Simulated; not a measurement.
A run of the program:

Contents of input.yaml:

```yaml
crystal:
  lattice:
    - [2.6717856673, 0.0, 0.0]
    - [-1.3358928337, 2.3138342614, 0.0]
    - [0.0, 0.0, 2.57894308]
  atoms:
    - { symbol: Cr, position: [0.6666666667, 0.3333333333, 0.5], spin: 3.0 }
    - { symbol: "N", position: [0.3333333333, 0.6666666667, 0.0] }
hamiltonian:
  xc: pbesol
  pseudopotentials: { kind: paw }
magnetization:
  spin_polarized: true
kpoints:
  mp_grid: { grid: [11, 11, 10] }
scf:
  occupations: { method: fermi_dirac, width: 0.05 }
output:
  forces: true
  stress: true
  eigenvalues: true
  write_density: true
  write_potential: true
  elf: true
  volumetric_format: npy
```

Potentials or basis: built-in PAW.

Launch:

```sh
$ dft run input.yaml --threads 2 --pin off --max-ram 5632MiB --backend cpu --events-out ev --progress --plain --runs-dir out
```

Hardware: 2 threads of AMD EPYC 7R43 64-Core Processor (Zen 3) (shared host).

Problem. Estimate the wall time of this run.

Solution. Wall time 4.2 s on 2 threads of AMD EPYC 7R43 64-Core Processor (Zen 3), with other jobs on the host, peak memory 0.35 GiB. Counts: scf iterations 13, plane waves 315, k points 96, bands 15.
